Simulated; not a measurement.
# Cu: other elements on the same sites, part 2 of 3

The structure type of Cu is kept and its elements are changed: Cu → Sn; Cu → Mg. Wanted are volume, gap and formation energy of each.

DFT PBEsol, scalar-relativistic, plane waves, PAW. Earlier steps stand in the parts before.

## (8) Rough relaxation on the coarse mesh (Mg)

Contents of input.yaml:

```yaml
crystal:
  lattice:
    - [0.0, 1.8629570272, 1.8629570272]
    - [1.8629570272, 0.0, 1.8629570272]
    - [1.8629570272, 1.8629570272, 0.0]
  atoms:
    - { symbol: Mg, position: [0.0, 0.0, 0.0] }
basis:
  ecutwfc: 420
kpoints:
  mp_grid: { grid: [10, 10, 10] }
hamiltonian:
  xc: pbesol
scf:
  occupations: { method: gaussian, width: 0.1 }
output:
  forces: true
  stress: true
  eigenvalues: true
relax:
  adjacent_minimum: "off"
  f_tol: 0.05
  max_steps: 60
  cell: { stress_tol: 0.5 }
```

Launch:

```sh
$ dft run input.yaml --threads 1 --pin off --max-ram 2560MiB --backend cpu --events-out ev --progress --plain --runs-dir out
```

What it wrote:

```text
Warning: RAYON_NUM_THREADS=1 ignored (pool sized by the plan → 1); use --threads N
Engine: dft, x86_64-unknown-linux-gnu
Pseudopotentials: kind: paw
Pseudopotential: Mg, paw, valence charge 10, recommended cutoff 420 eV (normal), Mg.paw
Functional definition: PBEsol
  exchange = pbesol_x
  correlation = pbesol_c
Crystal: 1 atoms, lattice volume = 12.931 Å³
Basis set: ecut = 420 eV, 259 PW (Γ), exchange–correlation on 36×36×36 points (8 copies of the dense FFT grid, shifted against one another)
Bands: 9, of which v1, the nominal top of the filled ones, is band 5 counted from 1 (4 counted from 0)
Symmetry: 48 space group operations
Space group: Fm-3m (ITA 225), of the structure as read, at distance tolerance 2.3e-5 Å
k-points: 47 of 1000
Non-local potential: Mg, projectors of the file, l = 0: 3, l = 1: 2, l = 2: 1
PAW form: soft (Blöchl's): semilocal exchange-correlation on the pseudo side does not see the compensation charge
PAW frozen core: Mg, regenerated for the run's functional, and the local potential with it (the file was generated under x = pbe(κ = 0.804, μ = 0.2195149727645171), c = pbe(β = 0.06672455060314922))
PAW one-centre angular grid: Mg, 110 points (default); XC on 64 Gauss nodes
Initial density: superposition of atomic densities (neutral atoms: chi_scale 0, normalization atom), corrected by the library's trained network
Initial wavefunctions: pseudopotential atomic-orbital guess
Functional: x = pbesol(κ = 0.804, μ = 0.12345679012345678), c = pbesol(β = 0.046)
SCF iter   1: F=—  HF=-1910.878941 eV  |F-HF|=—  |Δ(HF+E_count)|=         —  Δρ=3.57e-3  dr2=5.51e-4  ethr=1.77e-3  ⟨swp⟩=5.0  Hψ=2903  notcnv=0
preconditioner: auto → none  [insulator: Δε(μ)=0.176 eV  Ē_g=14.051 eV  σ=0.100 eV  W_gap=0.54  n_scr=0 (ndim 8)  ℏωp=14.6 eV  f_vac=0.000  D(μ)=0.31/eV (n_scr^D=0)  ε∞_Penn≈2.1]
SCF iter   2: F=—  HF=-1910.878113 eV  |F-HF|=—  |Δ(HF+E_count)|=   8.28e-4  Δρ=1.04e-3  dr2=5.21e-5  ethr=5.51e-6  ⟨swp⟩=2.5  Hψ=1033  notcnv=0
SCF iter   3: F=—  HF=-1910.878055 eV  |F-HF|=—  |Δ(HF+E_count)|=   5.88e-5  Δρ=1.46e-4  dr2=1.93e-6  ethr=5.21e-7  ⟨swp⟩=2.0  Hψ=628  notcnv=0
iter 4 did not close the SCF: its close was put off for the readings that it lacked (scf_convergence_deferred on its scf_iter line)
SCF iter   4: F=-1910.878057 eV  HF=-1910.878057 eV  |F-HF|=1.02e-7  |Δ(HF+E_count)|=   2.74e-6  Δρ=3.30e-5  dr2=4.88e-8  ethr=1.93e-8  ⟨swp⟩=2.5  Hψ=612  notcnv=0
iter 5 did not close the SCF: its close was put off for the readings that it lacked (scf_convergence_deferred on its scf_iter line)
SCF iter   5: F=-1910.878057 eV  HF=-1910.878057 eV  |F-HF|=1.67e-10  |Δ(HF+E_count)|=   6.31e-8  Δρ=1.14e-6  dr2=3.88e-11  ethr=4.88e-10  ⟨swp⟩=2.0  Hψ=657  notcnv=0
SCF iter   6: F=-1910.878057 eV  HF=-1910.878057 eV  |F-HF|=0.00e0  |Δ(HF+E_count)|=  1.79e-10  Δρ=8.27e-8  dr2=2.79e-13  ethr=1.00e-12  ⟨swp⟩=1.1  Hψ=1265  notcnv=0
SCF 1 converged in 6 iterations: F = -1910.878057 eV  dr2 = 2.79e-13
relax step   1: F+E_penalty+E_count = -1910.87805720 eV  Δ(F+E_penalty+E_count) = +0.000e0 eV  max|allowed force component| = 0.000e0 eV/Å  Δτ_max = 0.0000 Å  P = +60.174 GPa  Ω = 12.931 Å³  (6 SCF iters, dr2 threshold 1.00e-7 eV, accepted)
Crystal: 1 atoms, lattice volume = 14.916 Å³
Basis set: ecut = 420 eV, 283 PW (Γ), exchange–correlation on 36×36×36 points (8 copies of the dense FFT grid, shifted against one another)
Initial density: handed on by an earlier stage of this run
Initial wavefunctions: those handed on with the density
iter 1 solved again at ethr=3.75e-5 eV; its pass at ethr=3.10e-3 eV (dr2=3.75e-3 eV) is discarded
SCF iter   1: F=—  HF=-1911.450515 eV  |F-HF|=—  |Δ(HF+E_count)|=         —  Δρ=4.77e-3  dr2=3.77e-3  ethr=3.75e-5  ⟨swp⟩=1.0  Hψ=3729  notcnv=0
preconditioner: auto → none  [insulator: Δε(μ)=0.102 eV  Ē_g=12.904 eV  σ=0.100 eV  W_gap=0.52  n_scr=0 (ndim 8)  ℏωp=13.6 eV  f_vac=0.000  D(μ)=0.47/eV (n_scr^D=0)  ε∞_Penn≈2.1]
SCF iter   2: F=—  HF=-1911.448578 eV  |F-HF|=—  |Δ(HF+E_count)|=   1.94e-3  Δρ=2.04e-3  dr2=7.07e-4  ethr=3.75e-5  ⟨swp⟩=1.2  Hψ=431  notcnv=0
SCF iter   3: F=—  HF=-1911.448102 eV  |F-HF|=—  |Δ(HF+E_count)|=   4.76e-4  Δρ=7.97e-5  dr2=4.02e-7  ethr=7.07e-6  ⟨swp⟩=1.9  Hψ=480  notcnv=0
SCF iter   4: F=—  HF=-1911.448115 eV  |F-HF|=—  |Δ(HF+E_count)|=   1.27e-5  Δρ=1.30e-5  dr2=1.86e-8  ethr=1.00e-9  ⟨swp⟩=6.8  Hψ=2351  notcnv=0
SCF iter   5: F=-1911.448115 eV  HF=-1911.448115 eV  |F-HF|=1.20e-9  |Δ(HF+E_count)|=   1.66e-7  Δρ=1.19e-6  dr2=2.28e-10  ethr=1.86e-10  ⟨swp⟩=4.3  Hψ=1481  notcnv=0
SCF 2 converged in 5 iterations: F = -1911.448115 eV  dr2 = 2.28e-10
relax step   2: F+E_penalty+E_count = -1911.44811494 eV  Δ(F+E_penalty+E_count) = -5.701e-1 eV  max|allowed force component| = 0.000e0 eV/Å  Δτ_max = 0.0000 Å  P = +34.232 GPa  Ω = 14.916 Å³  energy of the carried Pulay correction = -8.343e-5 eV  (5 SCF iters, dr2 threshold 1.00e-7 eV, accepted)
Crystal: 1 atoms, lattice volume = 17.094 Å³
Basis set: ecut = 420 eV, 331 PW (Γ), exchange–correlation on 36×36×36 points (8 copies of the dense FFT grid, shifted against one another)
iter 1 solved again at ethr=1.85e-5 eV; its pass at ethr=3.10e-3 eV (dr2=1.85e-3 eV) is discarded
SCF iter   1: F=—  HF=-1911.792448 eV  |F-HF|=—  |Δ(HF+E_count)|=         —  Δρ=3.09e-3  dr2=1.94e-3  ethr=1.85e-5  ⟨swp⟩=1.2  Hψ=3786  notcnv=0
preconditioner: auto → none  [metal: Δε(μ)=0.017 eV  Ē_g=11.887 eV  σ=0.100 eV  W_gap=0.09  n_scr=0 (ndim 8)  ℏωp=12.7 eV  f_vac=0.000  D(μ)=0.64/eV (n_scr^D=0)]
SCF iter   2: F=—  HF=-1911.791294 eV  |F-HF|=—  |Δ(HF+E_count)|=   1.15e-3  Δρ=1.34e-3  dr2=3.69e-4  ethr=1.85e-5  ⟨swp⟩=1.1  Hψ=429  notcnv=0
SCF iter   3: F=—  HF=-1911.790987 eV  |F-HF|=—  |Δ(HF+E_count)|=   3.06e-4  Δρ=8.53e-5  dr2=4.29e-7  ethr=3.69e-6  ⟨swp⟩=2.0  Hψ=507  notcnv=0
SCF iter   4: F=—  HF=-1911.790974 eV  |F-HF|=—  |Δ(HF+E_count)|=   1.29e-5  Δρ=7.77e-6  dr2=1.07e-8  ethr=1.00e-9  ⟨swp⟩=6.7  Hψ=2351  notcnv=0
SCF iter   5: F=-1911.790975 eV  HF=-1911.790975 eV  |F-HF|=5.60e-10  |Δ(HF+E_count)|=   1.02e-7  Δρ=1.37e-6  dr2=3.23e-10  ethr=1.07e-10  ⟨swp⟩=2.0  Hψ=1313  notcnv=0
SCF 3 converged in 5 iterations: F = -1911.790975 eV  dr2 = 3.23e-10
relax step   3: F+E_penalty+E_count = -1911.79097456 eV  Δ(F+E_penalty+E_count) = -3.429e-1 eV  max|allowed force component| = 0.000e0 eV/Å  Δτ_max = 0.0000 Å  P = +17.679 GPa  Ω = 17.094 Å³  energy of the carried Pulay correction = -1.624e-4 eV  (5 SCF iters, dr2 threshold 1.00e-7 eV, accepted)
Crystal: 1 atoms, lattice volume = 19.475 Å³
Basis set: ecut = 420 eV, 339 PW (Γ), exchange–correlation on 36×36×36 points (8 copies of the dense FFT grid, shifted against one another)
iter 1 solved again at ethr=8.53e-6 eV; its pass at ethr=3.10e-3 eV (dr2=8.53e-4 eV) is discarded
SCF iter   1: F=—  HF=-1911.967441 eV  |F-HF|=—  |Δ(HF+E_count)|=         —  Δρ=1.91e-3  dr2=8.70e-4  ethr=8.53e-6  ⟨swp⟩=1.9  Hψ=4016  notcnv=0
preconditioner: auto → none  [metal: Δε(μ)=0.079 eV  Ē_g=10.970 eV  σ=0.100 eV  W_gap=0.42  n_scr=0 (ndim 8)  ℏωp=11.9 eV  f_vac=0.000  D(μ)=0.58/eV (n_scr^D=0)]
SCF iter   2: F=—  HF=-1911.966751 eV  |F-HF|=—  |Δ(HF+E_count)|=   6.90e-4  Δρ=8.92e-4  dr2=1.86e-4  ethr=8.53e-6  ⟨swp⟩=1.0  Hψ=424  notcnv=0
SCF iter   3: F=—  HF=-1911.966559 eV  |F-HF|=—  |Δ(HF+E_count)|=   1.92e-4  Δρ=3.17e-5  dr2=1.79e-7  ethr=1.86e-6  ⟨swp⟩=2.0  Hψ=634  notcnv=0
SCF iter   4: F=—  HF=-1911.966514 eV  |F-HF|=—  |Δ(HF+E_count)|=   4.58e-5  Δρ=1.62e-5  dr2=1.83e-8  ethr=1.00e-9  ⟨swp⟩=6.2  Hψ=2362  notcnv=0
SCF iter   5: F=-1911.966514 eV  HF=-1911.966514 eV  |F-HF|=1.76e-10  |Δ(HF+E_count)|=   2.27e-8  Δρ=1.52e-6  dr2=2.39e-10  ethr=1.83e-10  ⟨swp⟩=2.1  Hψ=1503  notcnv=0
SCF 4 converged in 5 iterations: F = -1911.966514 eV  dr2 = 2.39e-10
relax step   4: F+E_penalty+E_count = -1911.96651360 eV  Δ(F+E_penalty+E_count) = -1.755e-1 eV  max|allowed force component| = 0.000e0 eV/Å  Δτ_max = 0.0000 Å  P = +6.830 GPa  Ω = 19.475 Å³  energy of the carried Pulay correction = -2.369e-4 eV  (5 SCF iters, dr2 threshold 1.00e-7 eV, accepted)
Crystal: 1 atoms, lattice volume = 22.136 Å³
Basis set: ecut = 420 eV, 411 PW (Γ), exchange–correlation on 36×36×36 points (8 copies of the dense FFT grid, shifted against one another)
iter 1 solved again at ethr=3.23e-6 eV; its pass at ethr=3.10e-3 eV (dr2=3.23e-4 eV) is discarded
SCF iter   1: F=—  HF=-1912.011542 eV  |F-HF|=—  |Δ(HF+E_count)|=         —  Δρ=1.31e-3  dr2=3.63e-4  ethr=3.23e-6  ⟨swp⟩=2.1  Hψ=4126  notcnv=0
preconditioner: auto → none  [insulator: Δε(μ)=0.119 eV  Ē_g=10.122 eV  σ=0.100 eV  W_gap=0.57  n_scr=0 (ndim 8)  ℏωp=11.2 eV  f_vac=0.000  D(μ)=0.47/eV (n_scr^D=0)  ε∞_Penn≈2.2]
SCF iter   2: F=—  HF=-1912.011067 eV  |F-HF|=—  |Δ(HF+E_count)|=   4.74e-4  Δρ=6.46e-4  dr2=9.01e-5  ethr=3.23e-6  ⟨swp⟩=2.9  Hψ=649  notcnv=0
SCF iter   3: F=—  HF=-1912.010942 eV  |F-HF|=—  |Δ(HF+E_count)|=   1.26e-4  Δρ=2.34e-5  dr2=3.05e-8  ethr=9.01e-7  ⟨swp⟩=2.0  Hψ=634  notcnv=0
SCF iter   4: F=-1912.010930 eV  HF=-1912.010930 eV  |F-HF|=1.42e-8  |Δ(HF+E_count)|=   1.17e-5  Δρ=7.39e-6  dr2=6.97e-9  ethr=3.05e-10  ⟨swp⟩=6.1  Hψ=2407  notcnv=0
SCF 5 converged in 4 iterations: F = -1912.010930 eV  dr2 = 6.97e-9
relax step   5: F+E_penalty+E_count = -1912.01092993 eV  Δ(F+E_penalty+E_count) = -4.442e-2 eV  max|allowed force component| = 0.000e0 eV/Å  Δτ_max = 0.0000 Å  P = -0.978 GPa  Ω = 22.136 Å³  energy of the carried Pulay correction = -3.085e-4 eV  (4 SCF iters, dr2 threshold 1.00e-7 eV, accepted)
Crystal: 1 atoms, lattice volume = 21.764 Å³
iter 1 solved again at ethr=1.71e-7 eV; its pass at ethr=3.10e-3 eV (dr2=1.71e-5 eV) is discarded
SCF iter   1: F=—  HF=-1912.012169 eV  |F-HF|=—  |Δ(HF+E_count)|=         —  Δρ=1.70e-4  dr2=4.02e-6  ethr=1.71e-7  ⟨swp⟩=2.8  Hψ=3836  notcnv=0
preconditioner: auto → none  [insulator: Δε(μ)=0.118 eV  Ē_g=10.234 eV  σ=0.100 eV  W_gap=0.58  n_scr=0 (ndim 8)  ℏωp=11.3 eV  f_vac=0.000  D(μ)=0.48/eV (n_scr^D=0)  ε∞_Penn≈2.2]
SCF iter   2: F=—  HF=-1912.012139 eV  |F-HF|=—  |Δ(HF+E_count)|=   3.04e-5  Δρ=8.15e-5  dr2=1.14e-6  ethr=4.02e-8  ⟨swp⟩=2.0  Hψ=611  notcnv=0
SCF iter   3: F=-1912.012137 eV  HF=-1912.012137 eV  |F-HF|=1.91e-10  |Δ(HF+E_count)|=   1.84e-6  Δρ=5.36e-6  dr2=1.68e-9  ethr=1.00e-9  ⟨swp⟩=3.8  Hψ=2289  notcnv=0
SCF 6 converged in 3 iterations: F = -1912.012137 eV  dr2 = 1.68e-9
relax step   6: F+E_penalty+E_count = -1912.01213669 eV  Δ(F+E_penalty+E_count) = -1.207e-3 eV  max|allowed force component| = 0.000e0 eV/Å  Δτ_max = 0.0000 Å  P = -0.046 GPa  Ω = 21.764 Å³  energy of the carried Pulay correction = -2.991e-4 eV  (3 SCF iters, dr2 threshold 1.00e-7 eV, accepted)
Basis set: ecut = 420 eV, 411 PW (Γ), exchange–correlation on 48×48×48 points (8 copies of the dense FFT grid, shifted against one another)
Initial wavefunctions: pseudopotential atomic-orbital guess (no wavefunctions were taken with the density)
iter 1 solved again at ethr=8.43e-7 eV; its pass at ethr=3.10e-3 eV (dr2=8.43e-5 eV) is discarded
SCF iter   1: F=—  HF=-1912.035651 eV  |F-HF|=—  |Δ(HF+E_count)|=         —  Δρ=1.53e-3  dr2=7.70e-5  ethr=8.43e-7  ⟨swp⟩=3.1  Hψ=4013  notcnv=0
preconditioner: auto → none  [insulator: Δε(μ)=0.117 eV  Ē_g=10.231 eV  σ=0.100 eV  W_gap=0.57  n_scr=0 (ndim 8)  ℏωp=11.3 eV  f_vac=0.000  D(μ)=0.48/eV (n_scr^D=0)  ε∞_Penn≈2.2]
SCF iter   2: F=—  HF=-1912.035578 eV  |F-HF|=—  |Δ(HF+E_count)|=   7.23e-5  Δρ=5.86e-4  dr2=9.93e-6  ethr=7.70e-7  ⟨swp⟩=2.0  Hψ=611  notcnv=0
SCF iter   3: F=—  HF=-1912.035581 eV  |F-HF|=—  |Δ(HF+E_count)|=   2.92e-6  Δρ=1.26e-4  dr2=6.37e-7  ethr=9.93e-8  ⟨swp⟩=2.0  Hψ=655  notcnv=0
SCF iter   4: F=—  HF=-1912.035583 eV  |F-HF|=—  |Δ(HF+E_count)|=   1.30e-6  Δρ=5.32e-6  dr2=3.25e-9  ethr=6.37e-9  ⟨swp⟩=2.8  Hψ=645  notcnv=0
SCF iter   5: F=-1912.035583 eV  HF=-1912.035583 eV  |F-HF|=4.77e-12  |Δ(HF+E_count)|=   2.86e-9  Δρ=2.19e-7  dr2=1.02e-11  ethr=1.00e-11  ⟨swp⟩=4.0  Hψ=1153  notcnv=0
SCF 7 converged in 5 iterations: F = -1912.035583 eV  dr2 = 1.02e-11
relax step   7: F+E_penalty+E_count = -1912.03558254 eV  Δ(F+E_penalty+E_count) = -2.345e-2 eV  max|allowed force component| = 0.000e0 eV/Å  Δτ_max = 0.0000 Å  P = +1.616 GPa  Ω = 21.764 Å³  stress off target by 1.62e0 GPa  SCF on the basis re-selected at this cell (its energy is not comparable with the rows above)  (5 SCF iters)
basis re-selected at this cell: Δ(F+E_penalty+E_count) = -2.345e-2 eV, ΔP = +1.662 GPa vs the last step (what re-selecting the basis moved, of the pressure what is left beyond the Pulay correction that the steps carried, after the strain that the cell walked since its last selection, with what the two solves' SCF thresholds leave and, on support functions, any second-order correction that the steps lacked; it is no measure of the basis error at this ecutwfc). The dense FFT grid was sized anew with the basis: this SCF ran on 24×24×24 points, the steps before it on 18×18×18, so part of this shift can come from that change (see relax.cell in the input reference). This SCF's stress stands 1.62e0 GPa from its target on what of the cell is left free (relax.cell.stress_tol is 5.00e-1 GPa) and its largest allowed force component is 0.00e0 eV/Å (relax.f_tol is 5.00e-2 eV/Å): not within both, so this SCF does not close the relaxation
Crystal: 1 atoms, lattice volume = 22.404 Å³
iter 1 solved again at ethr=1.26e-7 eV; its pass at ethr=3.10e-3 eV (dr2=1.26e-5 eV) is discarded
SCF iter   1: F=—  HF=-1912.039629 eV  |F-HF|=—  |Δ(HF+E_count)|=         —  Δρ=2.25e-4  dr2=1.22e-5  ethr=1.26e-7  ⟨swp⟩=2.2  Hψ=4062  notcnv=0
preconditioner: auto → none  [insulator: Δε(μ)=0.119 eV  Ē_g=10.044 eV  σ=0.100 eV  W_gap=0.57  n_scr=0 (ndim 8)  ℏωp=11.1 eV  f_vac=0.000  D(μ)=0.47/eV (n_scr^D=0)  ε∞_Penn≈2.2]
SCF iter   2: F=—  HF=-1912.039611 eV  |F-HF|=—  |Δ(HF+E_count)|=   1.76e-5  Δρ=1.08e-4  dr2=2.63e-6  ethr=1.22e-7  ⟨swp⟩=1.4  Hψ=446  notcnv=0
SCF iter   3: F=-1912.039606 eV  HF=-1912.039606 eV  |F-HF|=1.65e-9  |Δ(HF+E_count)|=   4.72e-6  Δρ=1.43e-6  dr2=3.91e-10  ethr=1.00e-9  ⟨swp⟩=3.2  Hψ=1704  notcnv=0
SCF 8 converged in 3 iterations: F = -1912.039606 eV  dr2 = 3.91e-10
relax step   8: F+E_penalty+E_count = -1912.03960617 eV  Δ(F+E_penalty+E_count) = -4.024e-3 eV  max|allowed force component| = 0.000e0 eV/Å  Δτ_max = 0.0000 Å  P = +0.431 GPa  Ω = 22.404 Å³  energy of the carried Pulay correction = -1.336e-5 eV  (3 SCF iters, dr2 threshold 1.00e-7 eV, accepted)
iter 1 solved again at ethr=2.06e-8 eV; its pass at ethr=3.10e-3 eV (dr2=2.06e-6 eV) is discarded
SCF iter   1: F=—  HF=-1912.039616 eV  |F-HF|=—  |Δ(HF+E_count)|=         —  Δρ=4.31e-6  dr2=9.09e-10  ethr=2.06e-8  ⟨swp⟩=3.4  Hψ=4172  notcnv=0
SCF iter   2: F=—  HF=-1912.039615 eV  |F-HF|=—  |Δ(HF+E_count)|=   8.69e-7  Δρ=1.65e-6  dr2=9.92e-11  ethr=9.09e-12  ⟨swp⟩=4.2  Hψ=2225  notcnv=0
SCF iter   3: F=-1912.039615 eV  HF=-1912.039615 eV  |F-HF|=2.23e-11  |Δ(HF+E_count)|=  6.64e-10  Δρ=2.60e-7  dr2=3.98e-12  ethr=1.00e-12  ⟨swp⟩=1.3  Hψ=1282  notcnv=0
SCF 9 converged in 3 iterations: F = -1912.039615 eV  dr2 = 3.98e-12
relax step   9: F+E_penalty+E_count = -1912.03961540 eV  Δ(F+E_penalty+E_count) = -9.229e-6 eV  max|allowed force component| = 0.000e0 eV/Å  Δτ_max = 0.0000 Å  P = +0.430 GPa  Ω = 22.404 Å³  stress off target by 4.30e-1 GPa  SCF on the basis re-selected at this cell (its energy is not comparable with the rows above)  (3 SCF iters)
basis re-selected at this cell: Δ(F+E_penalty+E_count) = -9.229e-6 eV, ΔP = -0.002 GPa vs the last step (what re-selecting the basis moved, of the pressure what is left beyond the Pulay correction that the steps carried, after the strain that the cell walked since its last selection, with what the two solves' SCF thresholds leave and, on support functions, any second-order correction that the steps lacked; it is no measure of the basis error at this ecutwfc). This SCF's stress stands 4.30e-1 GPa from its target on what of the cell is left free (relax.cell.stress_tol is 5.00e-1 GPa) and its largest allowed force component is 0.00e0 eV/Å (relax.f_tol is 5.00e-2 eV/Å): within both
SCF converged after 3 iterations
Free energy (F): -1912.039615 eV
Harris-Foulkes:  -1912.039615 eV  (|F-HF|=2.23e-11)
Internal energy: -1912.037268 eV  (E = F + TS)
E sigma→0 (E₀):  -1912.038442 eV
Entropy (-TS):   -0.002347 eV (-2.347 meV/atom)
Fermi energy:    5.872243 eV
--- Per-component energies (eV) ---
  E_band       = -353.989933
  E_kinetic    = 75.018888
  E_local      = -1610.815757  (includes V_loc(G=0)·N_el)
  E_nonlocal   = 96.400563
  E_hartree    = 574.411883
  E_xc         = -28.202882
  E_vxc        = -36.567008  (∫ρ·V_xc dr)
  E_paw        = -281.258602  (= ΣΔE_a)
  E_vpaw       = -26.850453  (= ΣTr[D̂ρ^β])
  E_aug_tail   = -0.000002  (compensation charges beyond the density's cutoff)
  E_ewald      = -737.650222
  E_core_change = 0.058862  (= ΣΔE_core)
  E_smearing   = -0.002347  (= −TS)
  E_closure    = 0.000000  (closes the sum)
  Σ components = -1912.039615   (vs F -1912.039615, Δ=0.00e0)
--- Forces (eV/Å), atoms counted from 1 ---
  atom   1  Mg     0.00000000    -0.00000000    -0.00000000
  max |Σ_I F_I| component: 2.10e-30 eV/Å
--- Stress (GPa, compression-positive) ---
        0.429598       0.000000       0.000000
        0.000000       0.429598       0.000000
        0.000000       0.000000       0.429598
  P = ⅓ Tr σ = 0.4296 GPa (4.296 kbar)
--- Band table (eV; the first three rows and the last of 47) ---
  k-point 0: bands = ["-69.8035", "-36.7270", "-36.7270", "-36.7270", "-1.2279", "18.3087", "18.3087", "18.3087", "20.3557"]
  k-point 1: bands = ["-69.8031", "-36.7305", "-36.7275", "-36.7275", "-1.0013", "15.6645", "17.8841", "17.8841", "20.1899"]
  k-point 2: bands = ["-69.8023", "-36.7394", "-36.7288", "-36.7288", "-0.3254", "12.3692", "17.3315", "17.3315", "19.6967"]
  k-point 46: bands = ["-69.7991", "-36.7539", "-36.7476", "-36.7407", "6.6470", "7.5593", "7.9977", "9.7877", "19.0362"]
--- Relaxed structure (7 steps of the walk, 7 accepted, 2 SCFs on fresh bases) ---
  F+E_penalty+E_count = -1912.03961540 eV   max|allowed force component| = 0.000e0 eV/Å   (the final SCF, on the basis selected at the relaxed cell)
  cell:  # Å, volume = 22.4044 Å³
    - [-1.7833782223419327e-34, 2.237523505850427, 2.237523505850427]
    - [2.237523505850427, -7.006156436946668e-35, 2.237523505850427]
    - [2.237523505850427, 2.237523505850427, 5.159064183306783e-34]
  atoms:
    - { symbol: Mg, position: [0.0, 0.0, 0.0] }
```


Relaxation path:

| step | energy from step 1 (eV/cell) | largest force component (eV/Å) | pressure (GPa) | volume (Å³) |
| --- | --- | --- | --- | --- |
| 1 | 0.0000 | 0.0000 | 60.17 | 12.93 |
| 2 | -0.5701 | 0.0000 | 34.23 | 14.92 |
| 3 | -0.9129 | 0.0000 | 17.68 | 17.09 |
| 4 | -1.0885 | 0.0000 | 6.83 | 19.47 |
| 5 | -1.1329 | 0.0000 | -0.98 | 22.14 |
| 6 | -1.1341 | 0.0000 | -0.05 | 21.76 |
| 7 | -1.1575 | 0.0000 | 1.62 | 21.76 |
| 8 | -1.1615 | 0.0000 | 0.43 | 22.40 |
| 9 | -1.1616 | 0.0000 | 0.43 | 22.40 |

Step 1 is the start. Steps 7, 9 each repeat the geometry before them on a plane-wave basis chosen anew, so the energy can jump there without any move.

Lengths and angles in the start's conventional setting:

|  | before | after | change |
| --- | --- | --- | --- |
| a (Å) | 3.726 | 4.475 | +20.1 % |
| b (Å) | 3.726 | 4.475 | +20.1 % |
| c (Å) | 3.726 | 4.475 | +20.1 % |
| volume (Å³/atom) | 12.93 | 22.40 | +73.3 % |
| shortest distance (Å) | 2.635 | 3.164 | +20.1 % |
| space group (0.01 Å) | Fm-3m | Fm-3m | same |

The run keeps the 48 symmetry operations of the start, so it could not have lowered the symmetry.

(Continued in part 3 of 3.)

Time and hardware: 11 timed runs behind this (1 unconverged or failed) lasted 0.68 to 57 s of wall time each (median 8.1 s), on one thread of Intel Xeon Platinum 8259CL (Skylake/Cascade Lake). Among them: PBEsol single point (2 runs), 0.68 to 0.74 s each; PBEsol cell relaxation (6 runs), 6.8 to 19 s each. Each time covers all that its run computed. The hosts were shared, and the program was a development build.
